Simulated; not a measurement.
## Li2SiF6: Electrostatic potentials at the Li nuclei

Cell: a computed structure from the Materials Project (it need not be an observed phase), atoms as given.

Space group P321 (No. 150); a = 8.1290, c = 4.4730 Å, γ = 120.00°.

```csv
site,Wyckoff,site symmetry,x,y,z
Li1,3f,.2.,0.2974,0.0000,0.5000
Li4,3e,.2.,0.6324,0.0000,0.0000
Si7,1a,32.,0.0000,0.0000,0.0000
Si8,2d,3..,0.6667,0.3333,0.5119
F10,6g,1,0.9053,0.8019,0.7850
F16,6g,1,0.5821,0.4462,0.7282
F22,6g,1,0.2249,0.7565,0.7041
```

One atom of each set is listed.

All values are calculated (DFT, r2SCAN, plane waves and PAW, scalar-relativistic, 500 eV cutoff, Γ-centred 3×3×5 k-points, Fermi–Dirac smearing 0.02 eV), not measured.

The potential at a nucleus is that of all electrons and the other nuclei. A higher potential binds the core electrons more strongly, so differences between sites of one element are the initial-state part of core-level shifts.

(1) Rank the Li sites by the potential at the nucleus, lowest first, and give each against the lowest.
A. Li1: 6 F at 1.91–2.07 Å
B. Li4: 6 F at 1.95–2.12 Å

Results:

(1) A (0.00 V), B (0.26 V).

Cost: a run of the calculation behind this (27 atoms in its input) took 1.7 min (wall time) on one thread of Arm Neoverse V1. Command: `dft run input.yaml --threads 1 --pin off --max-ram 2560MiB --backend cpu --events-out ev --progress --plain --runs-dir out`. The host was shared, and the program was a development build.
